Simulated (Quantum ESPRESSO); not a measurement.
# CsH (Fm-3m) in Quantum ESPRESSO: notebook, part 3 of 3

Quantum ESPRESSO 7.5. The steps go on from the part before.

**5. Phonons, LDA**

The input, pw.in:

```
&CONTROL
  calculation = 'scf'
  prefix = 'pwscf'
  outdir = './tmp'
  pseudo_dir = './pseudo'
  tprnfor = .true.
  tstress = .true.
  disk_io = 'low'
/
&SYSTEM
  ibrav = 0
  A = 4.50851284
  nat = 2
  ntyp = 2
  ecutwfc = 74
  nbnd = 10
  occupations = 'smearing'
  smearing = 'fd'
  degauss = 0.00367493
/
&ELECTRONS
  conv_thr = 4d-10
  electron_maxstep = 120
  mixing_beta = 0.5
/
ATOMIC_SPECIES
Cs   132.9055 Cs.upf
H      1.0080 H.upf
CELL_PARAMETERS alat
   0.0000000000    0.7071067807    0.7071067807
   0.7071067807    0.0000000000    0.7071067807
   0.7071067807    0.7071067807    0.0000000000
ATOMIC_POSITIONS alat
Cs     0.0000000000    0.0000000000    0.0000000000
H      0.7071067807    0.7071067807    0.7071067807
K_POINTS automatic
4 4 4 1 1 1
```

The input, relax.in:

```
&CONTROL
  calculation = 'vc-relax'
  prefix = 'pwscf'
  outdir = './tmp'
  pseudo_dir = './pseudo'
  tprnfor = .true.
  tstress = .true.
  disk_io = 'low'
  nstep = 40
  forc_conv_thr = 0.0001
  etot_conv_thr = 1d-06
/
&SYSTEM
  ibrav = 0
  A = 4.50851284
  nat = 2
  ntyp = 2
  ecutwfc = 74
  nbnd = 10
  occupations = 'smearing'
  smearing = 'fd'
  degauss = 0.00367493
/
&ELECTRONS
  conv_thr = 4d-10
  electron_maxstep = 120
  mixing_beta = 0.5
/
&IONS
  ion_dynamics = 'bfgs'
/
&CELL
  cell_dynamics = 'bfgs'
  press = 0
  press_conv_thr = 0.2
/
ATOMIC_SPECIES
Cs   132.9055 Cs.upf
H      1.0080 H.upf
CELL_PARAMETERS alat
   0.0000000000    0.7071067807    0.7071067807
   0.7071067807    0.0000000000    0.7071067807
   0.7071067807    0.7071067807    0.0000000000
ATOMIC_POSITIONS alat
Cs     0.0000000000    0.0000000000    0.0000000000
H      0.7071067807    0.7071067807    0.7071067807
K_POINTS automatic
4 4 4 1 1 1
```

The input, gamma.in:

```
&CONTROL
  calculation = 'bands'
  prefix = 'pwscf'
  outdir = './tmp'
  pseudo_dir = './pseudo'
  disk_io = 'low'
  verbosity = 'high'
/
&SYSTEM
  ibrav = 0
  A = 4.3074776
  nat = 2
  ntyp = 2
  ecutwfc = 74
  nbnd = 10
  occupations = 'smearing'
  smearing = 'fd'
  degauss = 0.00367493
/
&ELECTRONS
  conv_thr = 1d-08
  electron_maxstep = 120
  mixing_beta = 0.5
  diago_full_acc = .true.
  startingwfc = 'random'
/
ATOMIC_SPECIES
Cs   132.9055 Cs.upf
H      1.0080 H.upf
CELL_PARAMETERS alat
   0.0000000000    0.7071067808    0.7071067808
   0.7071067808    0.0000000000    0.7071067808
   0.7071067808    0.7071067808    0.0000000000
ATOMIC_POSITIONS alat
Cs     0.0000000000    0.0000000000    0.0000000000
H      0.7071067808    0.7071067808    0.7071067808
K_POINTS crystal
1
0.0 0.0 0.0 1
```

The input, scf2.in:

```
&CONTROL
  calculation = 'scf'
  prefix = 'pwscf'
  outdir = './tmp'
  pseudo_dir = './pseudo'
  tprnfor = .true.
  tstress = .true.
  disk_io = 'low'
/
&SYSTEM
  ibrav = 0
  A = 4.3074776
  nat = 2
  ntyp = 2
  ecutwfc = 74
  nbnd = 10
  occupations = 'fixed'
/
&ELECTRONS
  conv_thr = 1d-13
  electron_maxstep = 120
  mixing_beta = 0.5
  startingpot = 'file'
/
ATOMIC_SPECIES
Cs   132.9055 Cs.upf
H      1.0080 H.upf
CELL_PARAMETERS alat
   0.0000000000    0.7071067808    0.7071067808
   0.7071067808    0.0000000000    0.7071067808
   0.7071067808    0.7071067808    0.0000000000
ATOMIC_POSITIONS alat
Cs     0.0000000000    0.0000000000    0.0000000000
H      0.7071067808    0.7071067808    0.7071067808
K_POINTS automatic
4 4 4 1 1 1
```

The input, ph.in:

```
phonons of CsH
&INPUTPH
  prefix = 'pwscf'
  outdir = './tmp'
  tr2_ph = 1d-18
  fildyn = 'dyn'
  niter_ph = 90
  alpha_mix(1) = 0.7
/
0.5303300859 0.5303300859 -0.0000000000
```

Potentials or basis: PseudoDojo 0.4.1 SR LDA standard.

The run is started by

```console
$ OMP_NUM_THREADS=1 mpirun -n 4 pw.x -nk 2 -in pw.in > pw.out
$ OMP_NUM_THREADS=1 mpirun -n 4 pw.x -nk 2 -in relax.in > relax.out
$ OMP_NUM_THREADS=1 mpirun -n 4 pw.x -in gamma.in > gamma.out
$ OMP_NUM_THREADS=1 mpirun -n 4 pw.x -nk 2 -in scf2.in > scf2.out
$ OMP_NUM_THREADS=1 mpirun -n 4 ph.x -nk 2 -in ph.in > ph.out
```

pw.out:

```text
This program is part of the open-source Quantum ESPRESSO suite
     for quantum simulation of materials; please cite
[... 6 lines left out ...]
     using ibrav=0 with symmetry is DISCOURAGED, use correct ibrav instead

     K-points division:     npool     =       2
     Subspace diagonalization in iterative solution of the eigenvalue problem:
     a serial algorithm will be used

     --------------------
     sticks:   dense  smooth     PW     G-vecs:    dense   smooth      PW
     Min         741     741    216                18753    18753    2908
     Max         742     742    217                18756    18756    2909
     Sum        1483    1483    433                37509    37509    5817

     Using Slab Decomposition

     bravais-lattice index     =            0
     lattice parameter (alat)  =       8.5199  a.u.
     unit-cell volume          =     437.3021 (a.u.)^3
     number of atoms/cell      =            2
     number of atomic types    =            2
     number of electrons       =        10.00
     number of Kohn-Sham states=           10
     kinetic-energy cutoff     =      74.0000  Ry
     charge density cutoff     =     296.0000  Ry
     scf convergence threshold =      4.0E-10
     mixing beta               =       0.5000
     number of iterations used =            8  plain     mixing
     Exchange-correlation= SLA  PW   NOGX NOGC
                           (   1   4   0   0   0   0   0)

     celldm(1)=   8.519854  celldm(2)=   0.000000  celldm(3)=   0.000000
     celldm(4)=   0.000000  celldm(5)=   0.000000  celldm(6)=   0.000000

[... 8 lines left out ...]
               b(3) = (  0.707107  0.707107 -0.707107 )

[... 60 lines left out ...]

     total energy              =     -48.03152668 Ry
     estimated scf accuracy    <       0.15736366 Ry
[... 43 lines left out ...]
     iteration #  8     ecut=    74.00 Ry     beta= 0.50
     Davidson diagonalization with overlap
     ethr =  4.67E-11,  avg # of iterations =  3.0

     End of self-consistent calculation

          k = 0.0884 0.0884 0.0884 (  4717 PWs)   bands (ev):

   -18.3827  -4.9183  -4.7857  -4.7857   1.5089   7.5931   8.2465   8.2465
     8.5831   9.6021

          k = 0.2652 0.2652-0.0884 (  4707 PWs)   bands (ev):

   -18.3382  -5.3444  -4.9349  -4.8250   2.4111   6.2258   7.3710   8.2219
     9.2896   9.7354

          k =-0.2652-0.2652 0.4419 (  4695 PWs)   bands (ev):
[... 16 lines left out ...]
   -18.2938  -5.4022  -5.2090  -5.0250   2.3912   6.4820   7.2952   8.5868
    10.3375  11.1457

          k = 0.0884-0.2652 0.4419 (  4699 PWs)   bands (ev):

   -18.3121  -5.4492  -5.0619  -4.9148   2.5992   6.1018   7.1047   8.4097
     9.7459  10.6969

          k =-0.6187 0.0884 0.0884 (  4715 PWs)   bands (ev):

   -18.2941  -5.4709  -5.1006  -5.0268   2.0751   6.1742   7.9285   9.8537
     9.9688  11.5710

          k = 0.2652 0.2652 0.2652 (  4699 PWs)   bands (ev):
[... 6 lines left out ...]
   -18.3012  -5.4585  -5.1743  -4.9262   2.6648   5.9981   7.3307   8.4608
    10.2428  10.4927

     the Fermi energy is     4.3326 ev

!    total energy              =     -48.05402205 Ry
     estimated scf accuracy    <          3.7E-10 Ry
     smearing contrib. (-TS)   =      -0.00000000 Ry
     internal energy E=F+TS    =     -48.05402205 Ry

     The total energy is F=E-TS. E is the sum of the following terms:
     one-electron contribution =      -7.24793001 Ry
     hartree contribution      =       6.40103108 Ry
     xc contribution           =     -14.37640111 Ry
     ewald contribution        =     -32.83072202 Ry

     convergence has been achieved in   8 iterations

     Forces acting on atoms (cartesian axes, Ry/au):

     atom    1 type  1   force =    -0.00000000    0.00000000   -0.00000000
     atom    2 type  2   force =     0.00000000   -0.00000000    0.00000000

     Total force =     0.000000     Total SCF correction =     0.000000

     Computing stress (Cartesian axis) and pressure

          total   stress  (Ry/bohr**3)                   (kbar)     P=      -12.73
  -0.00008654   0.00000000   0.00000000          -12.73        0.00        0.00
   0.00000000  -0.00008654   0.00000000            0.00      -12.73        0.00
   0.00000000   0.00000000  -0.00008654            0.00        0.00      -12.73

=------------------------------------------------------------------------------=
   JOB DONE.
=------------------------------------------------------------------------------=
```

relax.out:

```text
This program is part of the open-source Quantum ESPRESSO suite
     for quantum simulation of materials; please cite
[... 6 lines left out ...]
     using ibrav=0 with symmetry is DISCOURAGED, use correct ibrav instead

     K-points division:     npool     =       2
[... 1591 lines left out ...]
  -0.00000036  -0.00000000   0.00000000           -0.05       -0.00        0.00
  -0.00000000  -0.00000036  -0.00000000           -0.00       -0.05       -0.00
   0.00000000  -0.00000000  -0.00000036            0.00       -0.00       -0.05

=------------------------------------------------------------------------------=
   JOB DONE.
=------------------------------------------------------------------------------=
```

It took 3.3 min on 4 MPI ranks of Arm Neoverse V1, shared host; peak memory 0.36 GiB.

What came out:

```
Free energy                                 : -653.8448 eV
Relaxed volume                              : 28.26 Å³/atom
Relaxed cell                                : a = 4.307 Å, b = 4.307 Å, c = 4.307 Å, α = 60.00°, β = 60.00°, γ = 60.00°
Space group after relaxing (to 0.05 Å)      : Fm-3m (No. 225)
Pressure after relaxing                     : 0.0 GPa
Highest phonon frequency at the q point run : 595 cm⁻¹
```

The path:
| step | energy change (eV) | largest force (eV/Å) | pressure (GPa) | volume (Å³) |
| --- | --- | --- | --- | --- |
| 1 | 0.0000 | 0.0000 | -1.27 | 64.80 |
| 2 | -0.0033 | 0.0000 | -1.23 | 64.38 |
| 3 | -0.0079 | 0.0000 | -1.16 | 63.76 |
| 4 | -0.0143 | 0.0000 | -1.04 | 62.82 |
| 5 | -0.0225 | 0.0000 | -0.86 | 61.44 |
| 6 | -0.0315 | 0.0000 | -0.55 | 59.41 |
| 7 | -0.0367 | 0.0000 | 0.01 | 56.45 |
| 8 | -0.0367 | 0.0000 | 0.00 | 56.51 |

Final structure:
```
Cs H
1.0
     0.00000    3.04585    3.04585
     3.04585    0.00000    3.04585
     3.04585    3.04585    0.00000
Cs H
1 1
Direct
  0.00000 0.00000 0.00000
  0.50000 0.50000 0.50000
```

Levels at points of the mesh, in eV from the valence-band top:
```tsv
k point	band 2	band 3	band 4	band 5	band 6	band 7	band 8	band 9
(0.12, 0.12, 0.12)	-7.77	-7.56	-7.56	-1.57	4.70	5.39	5.39	6.08
```

Phonon frequencies in cm⁻¹ (negative: imaginary):
```
              q point           frequencies
(0.375, 0.375, 0.750)  39 51 53 518 523 595
```

Phonon modes at q = (0.375, 0.375, 0.750) in reciprocal lattice units:
```tsv
mode	symmetry	cm⁻¹
1	B_1	39
2	A_1	51
3	B_2	53
4	B_2	518
5	B_1	523
6	A_1	595
```
